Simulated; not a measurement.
PtRh (R-3m): the size of the finite step

```yaml
crystal:
  lattice:
    - [1.36327, 0.78709, 4.43457]
    - [-1.36327, 0.78709, 4.43457]
    - [0.00000, -1.57417, 4.43457]
  atoms:
    - { symbol: Rh, position: [0.50000, 0.50000, 0.50000] }
    - { symbol: Pt, position: [0.00000, 0.00000, 0.00000] }
```

Unless marked otherwise, the numbers come from PBEsol, PAW on the program's default frozen-core files (fitted under PBE), scalar-relativistic. k mesh 18×18×18, strains of ±0.003, Fermi-Dirac smearing of 0.050 eV, cutoff 420 eV. The cell was relaxed by PAW under this functional. The structure is one entry of a database and needn't be the stable phase.

Q: Elastic constants come from stresses at strains of ±0.003 (two-point stencil): C11 = 457.7, C12 = 220.3, C13 = 191.7, C14 = -28.6, C33 = 495.4, C44 = 123.2 GPa. What does an amplitude of 0.04 give?

A: C11 = 475.2, C12 = 221.4, C13 = 193.5, C14 = -28.7, C33 = 502.5, C44 = 122.0 GPa. A large step picks up anharmonic terms.

Known limits: frozen-core PAW files fitted under PBE, their cores solved anew for the functional of the run; responses of metals move with mesh and smearing; no spin-orbit coupling on heavy atoms; the softest shear constant rests on one k mesh, and a soft shear can herald a distortion on cooling; elastic stability says nothing of phonons or of other phases.

Timing: of two timed runs behind this (PBEsol elastic-constant; inputs of 2 atoms), the shorter took 6.4 min of wall time and the longer 7.2 min, on one thread of Intel Xeon Platinum 8259CL (Skylake/Cascade Lake). Launch command: `dft run input.yaml --threads 1 --pin off --max-ram 2560MiB --backend cpu --events-out ev --progress --plain --runs-dir out`. The hosts were shared with other jobs. The program was a development build.
